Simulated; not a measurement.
# BeSe: equation of state with PBEsol

BeSe:

```
Se Be
1.0
     0.00000    2.53500    2.53500
     2.53500    0.00000    2.53500
     2.53500    2.53500    0.00000
Se Be
1 1
Direct
  0.75000 0.75000 0.75000
  0.00000 0.00000 0.00000
```

```
Program             : unnamed code
Task                : equation of state
Functional          : PBEsol
Potentials or basis : all-electron LAPW, scalar-relativistic
Basis error allowed : 0.001 eV/atom
k mesh              : 9 × 9 × 9
Occupations         : fermi-dirac, width 0.05 eV
Spin                : no spin polarisation
```

```yaml
Equilibrium_volume: 16.86 Å³/atom
Bulk_modulus: 80 GPa
Pressure_derivative_of_the_bulk_modulus: 3.9
```

Energy against volume, from the lowest point:
| volume (Å³/atom) | energy (meV/atom) |
| --- | --- |
| 15.313 | 41.06 |
| 15.639 | 24.69 |
| 15.965 | 12.80 |
| 16.290 | 4.95 |
| 16.616 | 0.80 |
| 16.942 | 0.00 |
| 17.268 | 2.26 |

All runs of the series together: 56 s on 1 thread of Arm Neoverse V1, on a shared host.

Zero-point motion and thermal expansion aren't in these numbers.
